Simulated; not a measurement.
The following input was run with an electronic-structure code.

```yaml
crystal:
  lattice:
    - [4.817, -2.7405, 0.0]
    - [4.817, 2.7405, 0.0]
    - [0.0, 0.0, 4.843]
  atoms:
    - { symbol: Li, position: [0.8318, 0.5198, 0.0153] }
    - { symbol: Li, position: [0.1682, 0.4802, 0.5153] }
    - { symbol: Li, position: [0.4802, 0.1682, 0.0153] }
    - { symbol: Li, position: [0.5198, 0.8318, 0.5153] }
    - { symbol: Ge, position: [0.8218, 0.1782, 0.5] }
    - { symbol: Ge, position: [0.1782, 0.8218, 0.0] }
    - { symbol: O, position: [0.8685, 0.1315, 0.8703] }
    - { symbol: O, position: [0.1315, 0.8685, 0.3703] }
    - { symbol: O, position: [0.8349, 0.4695, 0.4086] }
    - { symbol: O, position: [0.1651, 0.5305, 0.9086] }
    - { symbol: O, position: [0.5305, 0.1651, 0.4086] }
    - { symbol: O, position: [0.4695, 0.8349, 0.9086] }
basis:
  ecutwfc: 420
kpoints:
  mp_grid: { grid: [4, 4, 4] }
hamiltonian:
  xc: pbe
scf:
  occupations: { method: gaussian, width: 0.1 }
output:
  forces: true
  stress: true
  eigenvalues: true
relax:
  adjacent_minimum: "off"
  f_tol: 0.05
  max_steps: 80
  cell: { stress_tol: 0.5 }
```

Command:
```bash
dft run input.yaml --threads 2 --pin off --max-ram 4096MiB --backend cpu --events-out ev --progress --plain --runs-dir out
```

Theory: DFT PBE, scalar-relativistic, plane waves, PAW.

Part of what the program printed, abridged (final results; tables in files aren't shown):

```
SCF 7 converged in 3 iterations: F = -12822.126128 eV  dr2 = 9.60e-9
SCF converged after 3 iterations
Free energy (F): -12822.126128 eV
Harris-Foulkes:  -12822.126127 eV  (|F-HF|=5.25e-7)
Internal energy: -12822.126128 eV  (E = F + TS)
E sigma→0 (E₀):  -12822.126128 eV
Fermi energy:    5.442583 eV
--- Per-component energies (eV) ---
  E_band       = -797.180624
  E_kinetic    = 1366.174259
  E_local      = -8397.282677  (includes V_loc(G=0)·N_el)
  E_nonlocal   = 1005.642005
  E_hartree    = 3444.590121
  E_xc         = -638.187816
  E_vxc        = -751.625816  (∫ρ·V_xc dr)
  E_paw        = -5083.923528  (= ΣΔE_a)
  E_vpaw       = -909.283521  (= ΣTr[D̂ρ^β])
  E_aug_tail   = 0.015386  (compensation charges beyond the density's cutoff)
  E_ewald      = -4519.153878
  E_smearing   =  0.000000  (= −TS)
--- Forces (eV/Å), atoms counted from 1 ---
  atom   1  Li     0.00955731     0.00250665    -0.00179663
  atom   2  Li    -0.00955731    -0.00250665    -0.00179663
  atom   3  Li    -0.00955731     0.00250665    -0.00179663
  atom   4  Li     0.00955731    -0.00250665    -0.00179663
  atom   5  Ge     0.00000000    -0.04444479     0.01762460
  atom   6  Ge     0.00000000     0.04444479     0.01762460
  atom   7  O      0.00000000     0.01183380    -0.01598740
  atom   8  O      0.00000000    -0.01183380    -0.01598740
  atom   9  O      0.00661686     0.01667375     0.00097326
  atom  10  O     -0.00661686    -0.01667375     0.00097326
  atom  11  O     -0.00661686     0.01667375     0.00097326
  atom  12  O      0.00661686    -0.01667375     0.00097326
--- Stress (GPa, compression-positive) ---
        0.029854       0.000000       0.000000
        0.000000      -0.025478       0.000000
        0.000000       0.000000      -0.038527
  P = ⅓ Tr σ = -0.0114 GPa (-0.114 kbar)
--- Band table (eV; the first three rows and the last of 21) ---
  k-point 0: bands = ["-38.3794", "-38.3616", "-38.3610", "-38.3602", "-19.5918", "-19.5181", "-19.4485", "-19.4414", "-19.4374", "-19.3789", "-19.2690", "-19.2499", "-19.2394", "-19.2275", "-14.7216", "-13.1134", "-12.6384", "-12.2823", "-11.9980", "-11.9708", "-3.7341", "-1.4427", "-0.9588", "-0.4836", "-0.2654", "0.8965", "1.2197", "1.2683", "1.9148", "2.2186", "2.4799", "2.7477", "2.9025", "3.0165", "3.2589", "3.3676", "3.4635", "3.5307", "7.2494", "10.3602", "11.7293", "12.6130", "12.6236", "13.2972", "13.4460", "13.4991", "13.8135", "14.1781", "15.0655", "15.4248"]
  k-point 1: bands = ["-38.3766", "-38.3630", "-38.3615", "-38.3611", "-19.5764", "-19.5240", "-19.4418", "-19.4409", "-19.4381", "-19.3927", "-19.2668", "-19.2534", "-19.2377", "-19.2292", "-14.5368", "-13.4439", "-12.5316", "-12.3157", "-11.9955", "-11.9762", "-3.5050", "-2.1938", "-0.3603", "-0.1571", "-0.0913", "0.9454", "0.9770", "1.1914", "2.0022", "2.2642", "2.3810", "2.8491", "2.9031", "2.9319", "3.0801", "3.2979", "3.4571", "3.5390", "7.9344", "10.0401", "11.9636", "12.0755", "12.6206", "12.8650", "13.0996", "13.2986", "13.8231", "14.3647", "14.6951", "14.9207"]
  k-point 2: bands = ["-38.3698", "-38.3698", "-38.3613", "-38.3613", "-19.5452", "-19.5452", "-19.4396", "-19.4396", "-19.4211", "-19.4211", "-19.2607", "-19.2607", "-19.2334", "-19.2334", "-14.0439", "-14.0439", "-12.4051", "-12.4051", "-11.9873", "-11.9873", "-2.9677", "-2.9677", "0.3018", "0.3018", "0.3735", "0.3735", "0.8020", "0.8020", "2.0944", "2.0944", "2.5638", "2.5638", "2.9121", "2.9121", "3.1529", "3.1529", "3.6338", "3.6338", "9.1485", "9.1485", "11.5655", "11.5655", "12.7461", "12.7461", "13.1897", "13.1897", "14.0375", "14.0375", "14.4532", "14.4532"]
  k-point 20: bands = ["-38.3685", "-38.3685", "-38.3625", "-38.3625", "-19.5453", "-19.5453", "-19.4392", "-19.4392", "-19.4208", "-19.4208", "-19.2606", "-19.2606", "-19.2335", "-19.2335", "-14.0168", "-14.0168", "-12.4026", "-12.4026", "-12.0477", "-12.0477", "-2.9875", "-2.9875", "0.2827", "0.2827", "0.8250", "0.8250", "1.0397", "1.0397", "1.7650", "1.7650", "2.5368", "2.5368", "2.9693", "2.9693", "3.0910", "3.0910", "3.3736", "3.3736", "9.4651", "9.4651", "10.9878", "10.9878", "11.9216", "11.9216", "12.7258", "12.7258", "14.5317", "14.5317", "15.9698", "15.9698"]
--- Relaxed structure (5 steps of the walk, 5 accepted, 2 SCFs on fresh bases) ---
  F+E_penalty+E_count = -12822.12612758 eV   max|allowed force component| = 4.444e-2 eV/Å   (the final SCF, on the basis selected at the relaxed cell)
  cell:  # Å, volume = 132.1014 Å³
    - [4.84697856, -2.76428945, 0.0]
    - [4.84697856, 2.76428945, 0.0]
    - [0.0, 0.0, 4.92972495]
  atoms:
    - { symbol: Li, position: [0.83244732, 0.51830779, 0.01339965] }
    - { symbol: Li, position: [0.16755267, 0.48169220, 0.51339965] }
    - { symbol: Li, position: [0.48169220, 0.16755267, 0.01339965] }
    - { symbol: Li, position: [0.51830779, 0.83244732, 0.51339965] }
    - { symbol: Ge, position: [0.82105765, 0.17894234, 0.50113385] }
    - { symbol: Ge, position: [0.17894234, 0.82105765, 0.00113385] }
    - { symbol: O, position: [0.86514916, 0.13485083, 0.87228906] }
    - { symbol: O, position: [0.13485083, 0.86514916, 0.37228906] }
    - { symbol: O, position: [0.83527144, 0.47172686, 0.40893888] }
    - { symbol: O, position: [0.16472855, 0.52827313, 0.90893888] }
    - { symbol: O, position: [0.52827313, 0.16472855, 0.40893888] }
    - { symbol: O, position: [0.47172686, 0.83527144, 0.90893888] }
```

The relaxation met its thresholds.

The run took 23 s on 2 threads of Intel(R) Xeon(R) 6975P-C (Granite Rapids), on a shared host, peak memory 0.58 GiB.

The k mesh is coarse.